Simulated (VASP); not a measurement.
**BaMoO3 under changes of volume**

One of the cells (13.536 Å³/atom); the others are scaled copies at fixed shape and fractional positions:

```xyz
5
Lattice="4.0752 0.0000 0.0000 0.0000 4.0752 0.0000 0.0000 0.0000 4.0752" Properties=species:S:1:pos:R:3 pbc="T T T"
Ba    2.0376    2.0376    2.0376
Mo    0.0000    0.0000    0.0000
O     2.0376    0.0000    0.0000
O     0.0000    0.0000    2.0376
O     0.0000    2.0376    0.0000
```

The cell comes from a database or a generator and needn't be the stable form of this composition.

* Program: VASP 6.6.1
* Functional: PBE
* Potentials or basis: VASP PAW PBE potentials, release 64 (Ba_sv, Mo_sv, O)
* Cutoff: 520 eV
* k mesh: 7 × 7 × 7
* Occupations: fermi-dirac, width 0.05 eV
* Spin: no spin polarisation

| volume (Å³/atom) | energy over the lowest point (meV/atom) | pressure (GPa) |
| --- | --- | --- |
| 12.474 | 52.27 | 17.0 |
| 12.739 | 28.15 | 12.0 |
| 13.005 | ? | ? |
| 13.536 | 0.00 | -0.2 |
| 13.801 | 2.86 | -3.4 |
| 14.066 | 10.81 | -6.3 |

**Question.** What does the run at 13.005 Å³/atom give?

**Answer.** Energy over the lowest point 11.95 meV/atom; pressure 7.4 GPa.

Worked out: A Birch-Murnaghan fit of order 3 (a polynomial in V^(-2/3)) to the other rows has its minimum at 13.53 Å³/atom with B0 = V·E''(V) = 175 GPa and B' = 4.7. It gives 11.90 meV/atom at 13.005 Å³/atom, against the run's 11.95, and -dE/dV = 7.6 GPa, against 7.4.

Energies are extrapolated to zero smearing.

Run times: 6 timed runs behind this (PBE equation of state; inputs of 5 atoms) took 28 to 34 s of wall time each (median 29 s), on one MPI rank of AMD EPYC 7R13 (Zen 3). Launch command: `mpirun -np 1 vasp_std > vasp.out`. The hosts were shared with other jobs.
